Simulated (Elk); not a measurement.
Cu (Fm-3m): loss function against momentum transfer

```xyz
1
Lattice="0.0000 1.8075 1.8075 1.8075 0.0000 1.8075 1.8075 1.8075 0.0000" Properties=species:S:1:pos:R:3 pbc="T T T"
Cu    0.0000    0.0000    0.0000
```

The conventional cell has a = 3.615 Å, b = 3.615 Å, c = 3.615 Å, α = 90.00°, β = 90.00°, γ = 90.00°. Cu (atom 1) has 12 Cu at 2.56 Å as nearest neighbours.

Unless marked otherwise, the numbers come from PBEsol, all-electron APW+lo in Elk 11.2.3 with local patches, scalar-relativistic. k mesh 12×12×12, line width of 0.190 eV, RKmax 7.5. Cell and positions are as listed in the database, not relaxed.

Random-phase approximation with local fields up to 2.5 bohr⁻¹ and an energy cutoff (emaxrf) of 36 eV, q along [110], window to 25 eV, curves smoothed by a further Gaussian of 0.3 eV.

(1) Where does the highest loss peak inside the window lie at each momentum transfer?

(2) Tabulate −Im 1/ε(q, E).

Results:

(1) 

| q (Å⁻¹) | peak (eV) | height |
| --- | --- | --- |
| 0.410 | 20.29 | 1.21 |
| 0.819 | 20.30 | 1.17 |
| 1.229 | 20.42 | 1.02 |

The highest peak can change from one feature to another as q grows.

(2) 

```csv
E (eV),q = 0.41,q = 0.82,q = 1.23
0.8,0.011,0.010,0.006
1.4,0.025,0.020,0.017
2.0,0.039,0.035,0.023
2.6,0.058,0.047,0.033
3.2,0.078,0.066,0.050
3.8,0.110,0.095,0.069
4.4,0.143,0.117,0.087
5.0,0.167,0.137,0.115
5.6,0.171,0.163,0.127
6.2,0.193,0.188,0.153
6.8,0.227,0.186,0.180
7.4,0.241,0.189,0.186
8.0,0.272,0.215,0.198
8.6,0.315,0.213,0.216
9.2,0.390,0.240,0.202
9.8,0.417,0.248,0.228
10.4,0.434,0.275,0.238
11.0,0.489,0.321,0.244
11.6,0.539,0.357,0.262
12.2,0.544,0.418,0.253
12.8,0.524,0.447,0.296
13.4,0.543,0.447,0.298
14.0,0.556,0.501,0.330
14.6,0.602,0.540,0.379
15.2,0.643,0.565,0.388
15.8,0.671,0.611,0.438
16.4,0.707,0.638,0.480
17.0,0.834,0.748,0.559
17.6,0.887,0.808,0.617
18.2,0.987,0.914,0.654
18.8,1.102,1.068,0.806
19.4,1.133,1.087,0.908
20.0,1.177,1.155,0.995
20.6,1.158,1.146,1.019
21.2,0.956,0.967,0.934
21.8,0.903,0.858,0.803
22.4,0.828,0.833,0.789
23.0,0.776,0.772,0.751
23.6,0.764,0.760,0.723
24.2,0.770,0.795,0.755
24.8,0.922,0.847,0.813
```

Caveats: filled d bands lie too high at this level, so their transitions start too early; this read-out of Elk was held against a second program or published values on a few crystals only; spectra summed at the mesh points alone; local fields cut at few waves; the k mesh is coarse, so small wiggles aren't features, and a higher peak can lie above the window.

Time and hardware: 3 timed runs behind this took 29 to 30 s of wall time each, on one thread of Intel Xeon Platinum 8488C (Sapphire Rapids). Launch command: `OMP_NUM_THREADS=1 elk`. The hosts were shared, so the times are rough.
